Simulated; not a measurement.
# EuCd2Sb2 (P-3m1): band structure with revPBE

Aim: the band structure of EuCd2Sb2 with revPBE.

Program: an electronic-structure code. These are calculated values, not measurements. Logs are shortened: lines on timing, memory, paths and dates and some standing lists are left out, and cuts for length are marked.

## 1. Starting point

Symmetry: P-3m1, No. 164, trigonal system. Conventional cell: a = 4.744 Å, b = 4.744 Å, c = 7.705 Å, α = 90.00°, β = 90.00°, γ = 120.00°. Around Eu (site symmetry -3m) lie 6 Sb at 3.33 Å. Around Sb (site symmetry 3m) lie 4 Cd at 2.89 to 3.00 Å. Around Cd (site symmetry 3m) lie 4 Sb at 2.89 to 3.00 Å.

The cell is a database's computed one.

## 2. Band structure, revPBE, collinear spin, ferromagnetic start

Contents of input.yaml:

```yaml
crystal:
  lattice:
    - [4.7439215846, 0.0, 0.0]
    - [-2.3719607923, 4.1083566058, 0.0]
    - [0.0, 0.0, 7.70451817]
  atoms:
    - { symbol: Eu, position: [0.0, 0.0, 0.0], spin: 7.0 }
    - { symbol: Sb, position: [0.3333333333, 0.6666666667, 0.24558791] }
    - { symbol: Sb, position: [0.6666666667, 0.3333333333, 0.75441209] }
    - { symbol: Cd, position: [0.3333333333, 0.6666666667, 0.63469581] }
    - { symbol: Cd, position: [0.6666666667, 0.3333333333, 0.36530419] }
hamiltonian:
  xc: revpbe
  pseudopotentials: { kind: paw }
magnetization:
  spin_polarized: true
kpoints:
  mp_grid: { grid: [7, 7, 4] }
  band_path:
    path:
      - [[0.0, 0.0, 0.0], [0.5, 0.0, 0.0], [0.3333333333, 0.3333333333, 0.0], [0.0, 0.0, 0.0], [0.0, 0.0, 0.5], [0.5, 0.0, 0.5], [0.3333333333, 0.3333333333, 0.5], [0.0, 0.0, 0.5]]
      - [[0.5, 0.0, 0.5], [0.5, 0.0, 0.0]]
      - [[0.3333333333, 0.3333333333, 0.0], [0.3333333333, 0.3333333333, 0.5]]
    npoints: 14
scf:
  occupations: { method: fermi_dirac, width: 0.05 }
  n_extra_bands: 12
output:
  forces: true
  stress: true
  eigenvalues: true
  fatbands: true
```

Potentials or basis: built-in PAW.

Command:

```sh
dft run input.yaml --threads 2 --pin off --max-ram 5632MiB --backend cpu --events-out ev --progress --plain --runs-dir out
```

Log:

```text
Warning: the band count 56 (scf.n_extra_bands) hosts the net moment |M| = 7.0000 μB (N_el = 87) but caps the reachable moment at 2·n_bands − N_el = 25.0000 μB, below the 57 bands that the automatic rule leaves for it — a moment growing past the seed, or the majority channel's smearing tail, pins there with fewer empty majority states than that count leaves; raise or omit scf.n_extra_bands unless the cap is intended
Warning: RAYON_NUM_THREADS=2 ignored (pool sized by the plan → 2); use --threads N
Eu: projections on atomic orbitals take those of the free atom [Kr 4d10] 4f7 5s2 5p6 5d0 6s2, of charge +0.00 (hamiltonian.pseudopotentials.projection_atoms); the dataset's partial waves leave at most 1.0e-3 of an orbital's norm unspanned inside its sphere
scf.n_extra_bands = 12 over 44 filled bands (N_el = 87.0): the run solves 56 bands
Engine: dft, x86_64-unknown-linux-gnu
Pseudopotentials: kind: paw
Pseudopotential: Eu, paw, valence charge 17, recommended cutoff 420 eV (normal), Eu.paw
Pseudopotential: Sb, paw, valence charge 15, recommended cutoff 420 eV (normal), Sb.paw
Pseudopotential: Cd, paw, valence charge 20, recommended cutoff 420 eV (normal), Cd.paw
Functional definition: revPBE
  parameter kappa = 1.245
  parameter beta = 0.06672455060314922
  exchange = pbe_x(kappa = kappa, mu = beta*pi^2/3)
  correlation = pbe_c(beta = beta)
Crystal: 5 atoms, lattice volume = 150.159 Å³
Basis set: ecut = 420 eV, 2875 PW (Γ), exchange–correlation on 64×64×108 points (8 copies of the dense FFT grid, shifted against one another)
Bands: 56, of which v1, the nominal top of the filled ones, is band 44 counted from 1 (43 counted from 0)
Symmetry: 12 space group operations
Space group: P-3m1 (ITA 164), of the structure as read, at distance tolerance 5.3e-5 Å
Magnetic group: BNS 164.85 (UNI 1315), of the structure as read, at distance tolerance 5.3e-5 Å
k-points: 28 of 196
Non-local potential: Eu, projectors of the file, l = 0: 3, l = 1: 2, l = 2: 2, l = 3: 3
Non-local potential: Sb, projectors of the file, l = 0: 2, l = 1: 2, l = 2: 2, l = 3: 2
Non-local potential: Cd, projectors of the file, l = 0: 3, l = 1: 2, l = 2: 2, l = 3: 1
PAW form: soft (Blöchl's): semilocal exchange-correlation on the pseudo side does not see the compensation charge
PAW frozen core: Eu, regenerated for the run's functional, and the local potential with it (the file was generated under x = pbe(κ = 0.804, μ = 0.2195149727645171), c = pbe(β = 0.06672455060314922))
PAW frozen core: Sb, regenerated for the run's functional, and the local potential with it (the file was generated under x = pbe(κ = 0.804, μ = 0.2195149727645171), c = pbe(β = 0.06672455060314922))
PAW frozen core: Cd, regenerated for the run's functional, and the local potential with it (the file was generated under x = pbe(κ = 0.804, μ = 0.2195149727645171), c = pbe(β = 0.06672455060314922))
PAW one-centre angular grid: Eu, 590 points (default); XC on 64 Gauss nodes
PAW one-centre angular grid: Sb, 590 points (default); XC on 64 Gauss nodes
PAW one-centre angular grid: Cd, 590 points (default); XC on 64 Gauss nodes
Initial density: superposition of atomic densities (chi_scale 0.1, normalization cell)
Starting moments: Σ|m| = 7 μB on 1 of 5 sites
Initial wavefunctions: pseudopotential atomic-orbital guess
Functional: x = revpbe(κ = 1.245, μ = 0.2195149727645171), c = pbe(β = 0.06672455060314922)
SCF iter   1: F=—  HF=-38278.083803 eV  |F-HF|=—  |Δ(HF+E_count)|=         —  Δρ=3.19e-2 (↑3.19e-2 ↓1.72e-2)  dr2=4.46e0  dr2_m=5.16e-1  M=6.973 μB ∫|m|=7.158 μB  β_m=0.30  ethr=3.10e-3  ⟨swp⟩=6.6  Hψ=11064  notcnv=0  defer=2
Mixer restart at iter 1: flushing history
preconditioner: auto → Kerker (q_TF=auto, 2.491 Å⁻¹)  [metal: Δε(μ)=0.023 eV  Ē_g=9.421 eV  σ=0.050 eV  W_gap=0.11  n_scr=36 (ndim 8)  ℏωp=20.6 eV  f_vac=0.035  D(μ)=4.56/eV (n_scr^D=34)]
spin=Collinear: Kerker preconditioning applied to the charge; magnetization (m = ρ↑ − ρ↓) channel mixes plain (no charge-response kernel on spin).
SCF iter   2: F=—  HF=-38278.242903 eV  |F-HF|=—  |Δ(HF+E_count)|=   1.59e-1  Δρ=2.07e-2 (↑2.07e-2 ↓1.26e-2)  dr2=2.60e0  dr2_m=2.15e-1  M=6.957 μB ∫|m|=7.139 μB  β_m=0.53  ethr=3.10e-3  ⟨swp⟩=2.7  Hψ=4724  notcnv=0  defer=144
SCF iter   3: F=—  HF=-38278.521739 eV  |F-HF|=—  |Δ(HF+E_count)|=   2.79e-1  Δρ=1.24e-2 (↑1.24e-2 ↓4.54e-3)  dr2=7.78e-1  dr2_m=5.02e-2  M=6.961 μB ∫|m|=7.170 μB  β_m=0.57  ethr=2.99e-3  ⟨swp⟩=3.0  Hψ=4300  notcnv=0  defer=147
SCF iter   4: F=—  HF=-38278.719721 eV  |F-HF|=—  |Δ(HF+E_count)|=   1.98e-1  Δρ=2.92e-3 (↑2.72e-3 ↓2.92e-3)  dr2=1.06e-1  dr2_m=2.76e-3  M=6.965 μB ∫|m|=7.184 μB  β_m=0.75  ethr=8.94e-4  ⟨swp⟩=3.3  Hψ=6143  notcnv=0  defer=285
SCF iter   5: F=—  HF=-38278.718857 eV  |F-HF|=—  |Δ(HF+E_count)|=   8.64e-4  Δρ=1.31e-3 (↑1.31e-3 ↓1.18e-3)  dr2=3.22e-2  dr2_m=6.94e-5  M=6.967 μB ∫|m|=7.173 μB  β_m=0.86  ethr=1.21e-4  ⟨swp⟩=3.3  Hψ=5413  notcnv=0  defer=288
SCF iter   6: F=—  HF=-38278.714223 eV  |F-HF|=—  |Δ(HF+E_count)|=   4.63e-3  Δρ=1.10e-3 (↑1.10e-3 ↓6.10e-4)  dr2=5.40e-3  dr2_m=2.33e-4  M=6.965 μB ∫|m|=7.148 μB  β_m=0.93  ethr=3.70e-5  ⟨swp⟩=2.9  Hψ=5640  notcnv=0  defer=288
SCF iter   7: F=—  HF=-38278.718223 eV  |F-HF|=—  |Δ(HF+E_count)|=   4.00e-3  Δρ=3.84e-4 (↑3.84e-4 ↓2.48e-4)  dr2=1.24e-3  dr2_m=2.65e-5  M=6.963 μB ∫|m|=7.141 μB  β_m=0.96  ethr=6.21e-6  ⟨swp⟩=2.1  Hψ=5619  notcnv=0  defer=288
SCF iter   8: F=—  HF=-38278.719082 eV  |F-HF|=—  |Δ(HF+E_count)|=   8.58e-4  Δρ=1.37e-4 (↑1.37e-4 ↓1.24e-4)  dr2=2.49e-4  dr2_m=5.91e-7  M=6.963 μB ∫|m|=7.141 μB  β_m=0.98  ethr=1.43e-6  ⟨swp⟩=2.0  Hψ=5201  notcnv=0  defer=291
SCF iter   9: F=—  HF=-38278.719392 eV  |F-HF|=—  |Δ(HF+E_count)|=   3.10e-4  Δρ=6.06e-5 (↑6.06e-5 ↓5.69e-5)  dr2=5.28e-5  dr2_m=2.59e-7  M=6.963 μB ∫|m|=7.142 μB  β_m=0.99  ethr=2.86e-7  ⟨swp⟩=2.3  Hψ=4634  notcnv=0  defer=290
SCF iter  10: F=—  HF=-38278.724520 eV  |F-HF|=—  |Δ(HF+E_count)|=   5.13e-3  Δρ=2.69e-5 (↑2.69e-5 ↓2.33e-5)  dr2=3.88e-6  dr2_m=1.10e-7  M=6.963 μB ∫|m|=7.142 μB  β_m=1.00  ethr=6.07e-8  ⟨swp⟩=2.0  Hψ=5064  notcnv=0  defer=290
SCF iter  11: F=—  HF=-38278.724527 eV  |F-HF|=—  |Δ(HF+E_count)|=   7.07e-6  Δρ=1.78e-5 (↑1.78e-5 ↓8.00e-6)  dr2=1.08e-6  dr2_m=9.71e-8  M=6.963 μB ∫|m|=7.142 μB  β_m=1.00  ethr=4.46e-9  ⟨swp⟩=2.0  Hψ=5092  notcnv=0  defer=290
SCF iter  12: F=—  HF=-38278.724528 eV  |F-HF|=—  |Δ(HF+E_count)|=   1.30e-6  Δρ=3.20e-6 (↑3.20e-6 ↓3.17e-6)  dr2=1.11e-7  dr2_m=4.73e-10  M=6.963 μB ∫|m|=7.142 μB  β_m=1.00  ethr=1.25e-9  ⟨swp⟩=2.0  Hψ=5151  notcnv=0  defer=290
SCF iter  13: F=—  HF=-38278.724528 eV  |F-HF|=—  |Δ(HF+E_count)|=   9.29e-8  Δρ=1.04e-5 (↑1.04e-5 ↓1.23e-6)  dr2=2.09e-7  dr2_m=3.49e-8  M=6.963 μB ∫|m|=7.142 μB  β_m=0.83  ethr=1.28e-10  ⟨swp⟩=2.0  Hψ=5230  notcnv=0  defer=290
SCF iter  14: F=-38278.724528 eV  HF=-38278.724528 eV  |F-HF|=7.70e-8  |Δ(HF+E_count)|=   1.45e-8  Δρ=7.06e-6 (↑7.06e-6 ↓6.14e-7)  dr2=8.22e-8  dr2_m=1.74e-8  M=6.963 μB ∫|m|=7.142 μB  ethr=1.15e-10  ⟨swp⟩=10.9  Hψ=16466  notcnv=0
SCF 1 converged in 14 iterations: F = -38278.724528 eV  dr2 = 8.22e-8
NSCF: frozen V_eff on 129 k-points
SCF converged after 14 iterations
Magnetization: 6.9628 μB (46.9814 up, 40.0186 down)
Absolute magnetization: 7.1463 μB (∫|ρ↑−ρ↓|, with the PAW one-centre terms)
Spin contamination: 0.0258 ħ² per cell (⟨S²⟩ above its minimum at these occupations)
Per-site moments (μB) at R_I (Å): [(6.862903464053712, 1.3731838096181925), (-0.02483205462288855, 1.1921420132762326), (-0.024832054622888327, 1.1921420132762326), (-0.0019840364408150323, 1.1921420132762326), (-0.0019840364408150826, 1.1921420132762326)]
Free energy (F): -38278.724528 eV
Harris-Foulkes:  -38278.724528 eV  (|F-HF|=7.70e-8)
Internal energy: -38278.714414 eV  (E = F + TS)
E sigma→0 (E₀):  -38278.719471 eV
Entropy (-TS):   -0.010113 eV (-2.023 meV/atom)
Fermi energy:    10.820674 eV
--- Per-component energies (eV) ---
  E_band       = -1275.413245
  E_kinetic    = 1775.420019
  E_local      = -12709.193514  (includes V_loc(G=0)·N_el)
  E_nonlocal   = 1264.755825
  E_hartree    = 5764.029528
  E_xc         = -809.252809
  E_vxc        = -839.300789  (∫ρ·V_xc dr)
  E_paw        = -23739.834959  (= ΣΔE_a)
  E_vpaw       = -2295.167526  (= ΣTr[D̂ρ^β])
  E_aug_tail   = 0.000025  (compensation charges beyond the density's cutoff)
  E_ewald      = -9824.372541
  E_core_change = -0.265987  (= ΣΔE_core)
  E_smearing   = -0.010113  (= −TS)
  E_closure    = 0.000000  (closes the sum)
  Σ components = -38278.724528   (vs F -38278.724528, Δ=0.00e0)
--- Forces (eV/Å), atoms counted from 1 ---
  atom   1  Eu     0.00000000    -0.00000000     0.00000000
  atom   2  Sb     0.00000000    -0.00000000    -0.15745754
  atom   3  Sb     0.00000000     0.00000000     0.15745754
  atom   4  Cd     0.00000000    -0.00000000     0.00285837
  atom   5  Cd     0.00000000     0.00000000    -0.00285837
  max |Σ_I F_I| component: 1.85e-17 eV/Å
--- Stress (GPa, compression-positive) ---
        2.215893       0.000000      -0.000000
        0.000000       2.215893       0.000000
       -0.000000       0.000000       1.469369
  P = ⅓ Tr σ = 1.9671 GPa (19.671 kbar)
--- Band table (eV; the first three rows and the last of 56) ---
  k-point 0 ↑: bands = ["-92.4424", "-92.4421", "-53.5037", "-53.5037", "-53.5017", "-53.5017", "-53.4974", "-53.4951", "-30.7942", "-18.0403", "-18.0403", "-18.0397", "-18.0397", "-18.0190", "-18.0190", "-18.0180", "-18.0180", "-18.0170", "-18.0170", "-9.6347", "-9.5608", "-9.5608", "0.2202", "0.5949", "1.4394", "1.4394", "1.4597", "1.4597", "1.6515", "1.6515", "1.7382", "1.8514", "1.8514", "2.2907", "5.7674", "8.9931", "8.9931", "9.8125", "10.0101", "10.0101", "10.4282", "10.4784", "10.4784", "10.5184", "10.7297", "11.0092", "11.0092", "11.0669", "11.0677", "12.0141", "12.2252", "12.2252", "13.2269", "13.2269", "14.1907", "14.1907"]
  k-point 1 ↑: bands = ["-92.4424", "-92.4421", "-53.5037", "-53.5037", "-53.5017", "-53.5017", "-53.4974", "-53.4951", "-30.7942", "-18.0404", "-18.0404", "-18.0396", "-18.0396", "-18.0191", "-18.0189", "-18.0179", "-18.0179", "-18.0171", "-18.0171", "-9.6349", "-9.5608", "-9.5608", "0.2948", "0.5826", "1.4375", "1.4375", "1.4612", "1.4612", "1.6532", "1.6532", "1.7402", "1.8497", "1.8497", "2.0906", "6.2239", "9.1149", "9.1149", "9.1673", "9.8719", "9.8719", "10.3397", "10.4790", "10.4790", "10.5102", "10.5184", "10.7031", "10.8295", "10.8295", "11.7892", "12.2817", "12.2817", "12.7325", "13.4956", "13.4956", "14.4469", "14.4469"]
  k-point 2 ↑: bands = ["-92.4424", "-92.4421", "-53.5037", "-53.5037", "-53.5017", "-53.5017", "-53.4974", "-53.4951", "-30.7942", "-18.0405", "-18.0405", "-18.0394", "-18.0394", "-18.0191", "-18.0189", "-18.0178", "-18.0178", "-18.0172", "-18.0172", "-9.6350", "-9.5608", "-9.5608", "0.3956", "0.5529", "1.4356", "1.4356", "1.4627", "1.4627", "1.6549", "1.6549", "1.7504", "1.8480", "1.8480", "1.8911", "6.8748", "8.3361", "9.3471", "9.3471", "9.6062", "9.6062", "10.4222", "10.4794", "10.4794", "10.5184", "10.5193", "10.5227", "10.7160", "10.7160", "11.9021", "12.2537", "12.2537", "13.4951", "14.1830", "14.1830", "14.3298", "14.3298"]
  k-point 27 ↓: bands = ["-92.4426", "-92.4426", "-53.5046", "-53.5038", "-53.5034", "-53.5021", "-53.4957", "-53.4953", "-27.6487", "-18.0454", "-18.0448", "-18.0448", "-18.0440", "-18.0247", "-18.0246", "-18.0234", "-18.0234", "-18.0232", "-18.0231", "-7.3045", "-7.2909", "-7.2772", "0.6212", "0.6245", "1.4998", "1.5628", "1.5831", "1.6196", "1.6437", "1.6670", "1.6937", "1.8042", "2.4430", "2.6289", "5.8915", "5.9629", "7.5752", "8.0347", "8.7500", "9.1045", "12.0540", "12.1074", "13.5199", "13.8831", "13.9374", "14.3055", "14.6800", "15.0781", "15.2059", "15.2339", "15.2998", "15.3199", "15.3648", "15.4284", "15.8438", "15.9608"]
```

Wall time 32 s (2 threads of Intel Xeon 6975P-C (Granite Rapids), shared host); peak memory 1.2 GiB.

What came out:

```yaml
Free_energy: -38278.7245 eV
Pressure: 2.0 GPa
Largest_force: 0.157 eV/Å
Band_gap_on_the_k_mesh: none (metal or under the smearing width)
Net_moment: 6.96 μB per cell
Absolute_moment: 7.15 μB per cell
Site_moments: Eu +6.86; Sb -0.02; Cd -0.00 μB
```

Forces on the atoms (eV/Å):
```
Eu   0.000  0.000  0.000
Sb   0.000  0.000 -0.157
Sb   0.000  0.000  0.157
Cd   0.000  0.000  0.003
Cd   0.000  0.000 -0.003
```

Levels at the corners of the path, in eV from the Fermi level:
Spin up:
```tsv
point	band 45	band 46	band 47	band 48	band 49	band 50
Γ	-0.09	0.19	0.19	0.25	0.25	1.19
M	-0.34	-0.30	-0.26	-0.08	1.79	1.86
K	-0.33	-0.33	-0.30	1.56	1.78	1.78
Γ	-0.09	0.19	0.19	0.25	0.25	1.19
A	-0.30	-0.30	-0.10	-0.10	1.08	1.43
L	-0.31	-0.21	-0.20	0.32	0.88	1.03
H	-0.32	-0.32	-0.30	1.08	1.08	2.24
A	-0.30	-0.30	-0.10	-0.10	1.08	1.43
L	-0.31	-0.21	-0.20	0.32	0.88	1.03
M	-0.34	-0.30	-0.26	-0.08	1.79	1.86
K	-0.33	-0.33	-0.30	1.56	1.78	1.78
H	-0.32	-0.32	-0.30	1.08	1.08	2.24
```
Spin down:
```csv
point,band 38,band 39,band 40,band 41,band 42,band 43
Γ,-0.68,-0.39,-0.39,-0.02,0.37,1.70
M,-2.39,-2.36,-1.73,0.18,1.94,2.14
K,-2.46,-2.46,-2.09,1.81,2.07,2.07
Γ,-0.68,-0.39,-0.39,-0.02,0.37,1.70
A,-1.32,-1.06,-1.06,-0.24,1.05,1.96
L,-2.57,-1.41,-1.28,0.71,1.02,1.14
H,-2.95,-1.91,-1.91,1.31,1.31,2.81
A,-1.32,-1.06,-1.06,-0.24,1.05,1.96
L,-2.57,-1.41,-1.28,0.71,1.02,1.14
M,-2.39,-2.36,-1.73,0.18,1.94,2.14
K,-2.46,-2.46,-2.09,1.81,2.07,2.07
H,-2.95,-1.91,-1.91,1.31,1.31,2.81
```

Caveat: spin-orbit coupling is left out, which moves the levels of the heavy elements; a cell with one magnetic atom can't hold antiferromagnetic order, which such compounds often take; without U or exact exchange the f levels are misplaced, which can close gaps and shift moments and volumes; the PAW data sets come from PBE, with cores solved anew for the run's functional, which leaves a small shift of forces and pressure.
